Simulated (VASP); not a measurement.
Wanted: the native input for a VASP 6.6.1 run.

```yaml
Task: single point
Functional: PBE
Potentials_or_basis: VASP PAW PBE potentials, release 64 (Al, P)
Cutoff: 520 eV
k_mesh: 6 × 6 × 4
Occupations: gaussian, width 0.1 eV
Spin: no spin polarisation
Dipole_correction: no
Further_INCAR_settings: ALGO = Fast; EDIFF = 1e-06; NBANDS = 16
```

The structure of AlP lies in POSCAR:

```
AlP
1.0
    3.8634827889      0.0000000000      0.0000000000
   -1.9317413945      3.3458742423      0.0000000000
    0.0000000000      0.0000000000      6.3414431500
Al P
2 2
Direct
    0.3333333300      0.6666666700      0.0000690000
    0.6666666700      0.3333333300      0.5000690000
    0.3333333300      0.6666666700      0.3749310000
    0.6666666700      0.3333333300      0.8749310000
```

Measurements of this composition are mostly on another form, of space group No. 216.

One way to write it, as run:

INCAR

```
PREC = Accurate ; ENCUT = 520
EDIFF = 1E-6 ; ISMEAR = 0
SIGMA = 0.1 ; LREAL = F
LASPH = T ; NELM = 100
ALGO = Fast ; ISIF = 2
LWAVE = F ; LCHARG = T
GGA = PE ; LELF = T
LVHAR = T ; NBANDS = 16
```

KPOINTS

```
regular mesh
0
Gamma
  6 6 4
```

Potentials or basis: VASP PAW PBE potentials, release 64 (Al, P).

The run is started by

```sh
$ cat potpaw_PBE.64/Al/POTCAR potpaw_PBE.64/P/POTCAR > POTCAR
$ mpirun -np 1 vasp_std > vasp.out
```

It gave:

```json
{"Pressure": "1.5 GPa", "Band gap on the k mesh": "1.94 eV, indirect (least direct gap 2.41 eV)"}
```

Run time: 18 s on 1 thread of Intel(R) Xeon(R) 6975P-C (Granite Rapids), with other jobs on the host, peak memory 0.19 GiB.
